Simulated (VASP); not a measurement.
Input of a VASP 6.6.1 run:

Contents of POSCAR:

```
CrSe2
1.0
    3.5280658036      0.0000000000      0.0000000000
   -1.7640329018      3.0553946121      0.0000000000
    0.0000000000      0.0000000000     11.5460537256
Se Cr
4 2
Cartesian
   -0.0000000002      2.0369297415      1.4267977584
   -0.0000000002      2.0369297415      7.1998246212
    1.7640329020      1.0184648706      4.3462291044
    1.7640329020      1.0184648706     10.1192559672
    0.0000000000      0.0000000000      0.0000000000
    0.0000000000      0.0000000000      5.7730268628
```

The input INCAR.step1:

```
ALGO = Fast
EDIFF = 1E-6
ENCUT = 520
GGA = PS
ISIF = 2
ISMEAR = -1
ISPIN = 2
LASPH = True
LCHARG = True
LDAU = True
LDAUJ = 0 0
LDAUL = -1 2
LDAUPRINT = 1
LDAUTYPE = 2
LDAUU = 0 4
LMAXMIX = 4
LORBIT = 11
LREAL = False
LWAVE = False
MAGMOM = 0 0 0 0 3 -3
NELM = 120
PREC = Accurate
SIGMA = 0.05
```

Contents of KPOINTS.step1:

```
k-points
0
Gamma
  9 9 3
```

INCAR.step2

```
ALGO = Fast
EDIFF = 1E-6
ENCUT = 520
GGA = PS
ICHARG = 11
ISIF = 2
ISMEAR = 0
ISPIN = 2
LASPH = True
LCHARG = False
LDAU = True
LDAUJ = 0 0
LDAUL = -1 2
LDAUPRINT = 1
LDAUTYPE = 2
LDAUU = 0 4
LMAXMIX = 4
LORBIT = 11
LREAL = False
LWAVE = False
MAGMOM = 0 0 0 0 3 -3
NELM = 120
PREC = Accurate
SIGMA = 0.05
```

KPOINTS.step2

```
path GMKGALHA,LM,KH
20
line-mode
reciprocal
 0.0000000000  0.0000000000  0.0000000000  G
 0.5000000000  0.0000000000  0.0000000000  M

 0.5000000000  0.0000000000  0.0000000000  M
 0.3333333333  0.3333333333  0.0000000000  K

 0.3333333333  0.3333333333  0.0000000000  K
 0.0000000000  0.0000000000  0.0000000000  G

 0.0000000000  0.0000000000  0.0000000000  G
 0.0000000000  0.0000000000  0.5000000000  A

 0.0000000000  0.0000000000  0.5000000000  A
 0.5000000000  0.0000000000  0.5000000000  L

 0.5000000000  0.0000000000  0.5000000000  L
 0.3333333333  0.3333333333  0.5000000000  H

 0.3333333333  0.3333333333  0.5000000000  H
 0.0000000000  0.0000000000  0.5000000000  A

 0.5000000000  0.0000000000  0.5000000000  L
 0.5000000000  0.0000000000  0.0000000000  M

 0.3333333333  0.3333333333  0.0000000000  K
 0.3333333333  0.3333333333  0.5000000000  H
```

Potentials or basis: VASP PAW PBE potentials, release 64 (Se, Cr_pv).

The run is started by

```console
$ cat potpaw_PBE.64/Se/POTCAR potpaw_PBE.64/Cr_pv/POTCAR > POTCAR
$ cp INCAR.step1 INCAR
$ cp KPOINTS.step1 KPOINTS
$ mpirun -np 1 vasp_std > vasp.out
$ cp INCAR.step2 INCAR
$ cp KPOINTS.step2 KPOINTS
$ mpirun -np 1 vasp_std > vasp.out
```

(1) What does it give for the band gap along the path?

(2) Predict the net moment.

## Answers

(1) none (metal or under the smearing width).

(2) 0.00 μB per cell.

The PBEsol+U band structure behind this (6 atoms in its input) took 16 min on one MPI rank of Intel Xeon Platinum 8488C (Sapphire Rapids). The host was shared with other jobs, which can slow a run.
